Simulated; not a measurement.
**Spin–orbit splittings in LuAu**

```
Lu Au
1.0
     3.49665    0.00000    0.00000
     0.00000    3.49665    0.00000
     0.00000    0.00000    3.49665
Lu Au
1 1
Direct
  0.50000 0.50000 0.50000
  0.00000 0.00000 0.00000
```

Atom numbers follow the list: Lu1, Au2.

The cell is the one relaxed in the Materials Project (mp-11249), not relaxed further here; entries there can be hypothetical.

Methods: DFT, PBE, all-electron LAPW, scalar-relativistic; DFT, PBE, all-electron LAPW, Dirac equation with spin-orbit coupling.

Numerical set-up: a Γ-centred 12×12×12 k mesh, Fermi–Dirac smearing of 0.05 eV, basis error target 0.5 meV/atom, no spin polarisation.

Levels between -8 and 5 eV, each run counted from its own valence-band top where it has a gap, else its Fermi level. Scalar levels are listed once for both spins; with the coupling every spinor state is counted. Levels near the edges of the range can cross them.

Question: At Γ (0.000, 0.000, 0.000) the scalar-relativistic levels are -5.91 (×2), -5.35 (×3), -5.34 (×3), -5.32, -4.56 (×3), 1.24 (×2). What are they with spin–orbit coupling?

Answer: -6.24 (×4), -6.09 (×4), -6.08 (×2), -4.59 (×4), -4.57 (×6), -4.55 (×2), -3.94 (×2), 1.30 (×4), 4.42 (×2).

Question: At X (0.000, 0.500, 0.000) the scalar-relativistic levels are -5.88, -5.79, -5.48 (×2), -5.46, -5.39, -5.31 (×2), -4.97, -4.61 (×2), -4.22, -4.19, -2.99, 0.21, 1.70 (×2), 4.60. What are they with spin–orbit coupling?

Answer: -6.18 (×2), -6.12 (×4), -6.02 (×2), -5.97 (×2), -5.27 (×2), -4.64 (×2), -4.59 (×2), -4.46 (×2), -4.41 (×2), -4.29 (×2), -4.20 (×2), -3.83 (×2), -2.77 (×2), 0.23 (×2), 1.48 (×2), 1.93 (×2), 4.65 (×2).

Question: At M (0.500, 0.500, 0.000) the scalar-relativistic levels are -6.15, -6.10, -5.38 (×2), -5.34 (×3), -5.31 (×2), -5.15 (×2), -3.81, -2.72, -0.10 (×2), 1.55, 4.40 (×2). What are they with spin–orbit coupling?

Answer: -6.40 (×2), -6.37 (×2), -6.09 (×4), -6.08 (×2), -5.26 (×2), -4.89 (×2), -4.59 (×2), -4.57 (×2), -4.55 (×2), -4.55 (×2), -3.62 (×2), -2.61 (×2), -0.23 (×2), -0.12 (×2), 1.62 (×2), 4.41 (×2), 4.44 (×2).

Of two timed runs behind this (inputs of 2 atoms), the shorter took 70 s of wall time and the longer 15 min, on one thread of Arm Neoverse V1 (where recorded). Launch command of the longer: `dft run input.yaml --threads 1 --pin off --max-ram 2048MiB --backend cpu --events-out ev --progress --plain --runs-dir out`. Some hosts were shared with other jobs. The program was a development build.
